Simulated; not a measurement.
**SiOs: the band gap up the ladder of functionals**

An exercise on one series of results from a longer session: the logs are not shown, and one member is left open.

Program: an electronic-structure code. PAW datasets, plane waves. Calculated at 0 K for a non-magnetic cell.

## Starting point

The cell was relaxed beforehand with r2SCAN.

It is cubic, P2_13 (No. 198); conventional cell a = 4.758 Å, 13.46 Å³ an atom. Near Si stand 4 Os at 2.37–2.41 Å; near Os stand 4 Si at 2.37–2.41 Å.

As a file:

```cif
data_structure
_symmetry_space_group_name_H-M 'P2_13'
_symmetry_Int_Tables_number 198
_cell_length_a 4.7578
_cell_length_b 4.7578
_cell_length_c 4.7578
_cell_angle_alpha 90.000
_cell_angle_beta 90.000
_cell_angle_gamma 90.000
_cell_volume 107.70
loop_
_atom_site_label
_atom_site_type_symbol
_atom_site_symmetry_multiplicity
_atom_site_Wyckoff_symbol
_atom_site_fract_x
_atom_site_fract_y
_atom_site_fract_z
_atom_site_occupancy
Si1 Si 4 a 0.16445 0.33555 0.66445 1
Os1 Os 4 a 0.87640 0.62360 0.37640 1
```

The first run:

File input.yaml:

```yaml
crystal:
  lattice:
    - [4.7578017841, 0.0, 0.0]
    - [0.0, 4.7578017841, 0.0]
    - [0.0, 0.0, 4.7578017841]
  atoms:
    - { symbol: Si, position: [0.1644514164, 0.3355485836, 0.6644514164] }
    - { symbol: Si, position: [0.3355485836, 0.6644514164, 0.1644514164] }
    - { symbol: Si, position: [0.6644514164, 0.1644514164, 0.3355485836] }
    - { symbol: Si, position: [0.8355485836, 0.8355485836, 0.8355485836] }
    - { symbol: Os, position: [0.8764047824, 0.6235952176, 0.3764047824] }
    - { symbol: Os, position: [0.6235952176, 0.3764047824, 0.8764047824] }
    - { symbol: Os, position: [0.3764047824, 0.8764047824, 0.6235952176] }
    - { symbol: Os, position: [0.1235952176, 0.1235952176, 0.1235952176] }
kpoints:
  mp_grid: { grid: [6, 6, 6] }
  band_path:
    path:
      - [[0.0, 0.0, 0.0], [-3.645445881382e-51, 0.5, -3.373283909595e-35], [0.5, 0.5, -2.023970345757e-35], [0.0, 0.0, 0.0], [0.5, 0.5, 0.5], [-3.645445881382e-51, 0.5, -3.373283909595e-35]]
      - [[0.5, 0.5, 0.5], [0.5, 0.5, -2.023970345757e-35], [0.5, 9.445194946865e-35, 1.349313563838e-35]]
    npoints: 10
hamiltonian:
  xc: pbe
scf:
  occupations: { method: fermi_dirac, width: 0.02 }
  n_extra_bands: 6
output:
  forces: true
  stress: true
  eigenvalues: true
  write_density: true
  write_potential: true
  elf: true
  volumetric_format: npy
```

On the command line:

```bash
$ dft run input.yaml --threads 2 --pin off --max-ram 18432MiB --backend cpu --events-out ev --progress --plain --runs-dir out
```

Steps of the session up to this table: PBE band path; r2SCAN at the same geometry; HSE06 at the same geometry; PBE+SOC; PBE0 at the same geometry; Single point with LDA; DDH-PBE0; Single point with r2SCAN0.

One of the session's tables, all rows but one given; the rest of the session is left out.

```
   level  gap (eV)
     PBE      0.52
  r2SCAN      0.62
   HSE06      1.15
 PBE+SOC      0.23
    PBE0         ?
     LDA      0.47
DDH-PBE0      0.71
 r2SCAN0      1.92
```

**Question.** Estimate the row for PBE0.

As computed: gap (eV): 1.83. In the column «gap (eV)» it lies between HSE06 (1.15) and r2SCAN0 (1.92).

Meshes: PBE 6×6×6, r2SCAN 6×6×6, HSE06 4×4×4, PBE+SOC 6×6×6, PBE0 4×4×4, LDA 6×6×6, DDH-PBE0 4×4×4, r2SCAN0 4×4×4

What this shows: PBE+SOC gives the least gap, 0.23 eV, and r2SCAN0 the largest, 1.92 eV. PBE reaches 45 % of the HSE06 value, and r2SCAN 54 %. PBE0 lies 0.68 eV above HSE06, which differs from it by screening the long-range exchange.

Caveats from the session: Warnings in the runs' records: stress scf threshold loose, stress exchange threshold loose.

Run times: 8 timed runs behind this (inputs of 8 atoms) took 5.5 to 85 s of wall time each (median 26 s), on 2 threads of AMD EPYC 7R13 (Zen 3), plus one NVIDIA H100 GPU for 5 of the runs. Among them: LDA single point, 5.5 s on 2 threads; PBE band structure, 10 s on 2 threads; r2SCAN single point, 11 s on 2 threads; r2SCAN0 single point, 41 s on one NVIDIA H100 GPU, with 2 threads; PBE0 single point, 69 s on one NVIDIA H100 GPU, with 2 threads; HSE06 single point, 85 s on one NVIDIA H100 GPU, with 2 threads. The times give a sense of scale, and aren't a controlled comparison. The hosts were shared, and the program was a development build.
